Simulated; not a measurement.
TiCo under changes of volume

One of the cells (13.313 Å³/atom); the others are scaled copies at fixed shape and fractional positions:

```
Co Ti
1.0
     2.98611    0.00000    0.00000
     0.00000    2.98611    0.00000
     0.00000    0.00000    2.98611
Co Ti
1 1
Cartesian
  1.4931 1.4931 1.4931
  0.0000 0.0000 0.0000
```

The cell comes from a database or a generator and needn't be the stable form of this composition.

| Quantity | Value |
| --- | --- |
| Program | unnamed code |
| Functional | r2SCAN |
| Potentials or basis | all-electron LAPW, scalar-relativistic |
| Cutoff | 279 eV (chosen from the basis error) |
| Basis error allowed | 0.001 eV/atom |
| k mesh | 9 × 9 × 9 |
| Occupations | fermi-dirac, width 0.05 eV |
| Spin | collinear spin, ferromagnetic start |
| Starting moments | [2.0, 1.0] μB |

| volume (Å³/atom) | energy over the lowest point (meV/atom) | pressure (GPa) |
| --- | --- | --- |
| 12.515 | 30.09 | 11.9 |
| 12.781 | ? | ? |
| 13.047 | 4.03 | 4.0 |
| 13.313 | 0.00 | 0.7 |
| 13.580 | 1.21 | -2.3 |
| 13.846 | 7.23 | -5.1 |
| 14.112 | 17.71 | -7.6 |

What does the run at 12.781 Å³/atom give?

Energy over the lowest point 13.77 meV/atom; pressure 7.8 GPa.

Worked out: A Birch-Murnaghan fit of order 3 (a polynomial in V^(-2/3)) to the other rows has its minimum at 13.38 Å³/atom with B0 = V·E''(V) = 156 GPa and B' = 3.6. It gives 13.90 meV/atom at 12.781 Å³/atom, against the run's 13.77, and -dE/dV = 7.8 GPa, against 7.8.

Energies are extrapolated to zero smearing.

Caveats: the starting moments weren't kept.

Cost: 7 timed runs behind this (r2SCAN single point; inputs of 2 atoms) took 11 to 13 s of wall time each (median 11 s), on 2 threads of AMD EPYC 9R45 (Zen 5). Launch command: `dft run input.yaml --threads 2 --pin off --max-ram 6144MiB --backend cpu --events-out ev --progress --plain --runs-dir out`. The hosts were shared, so the times are rough. The program was a development build.
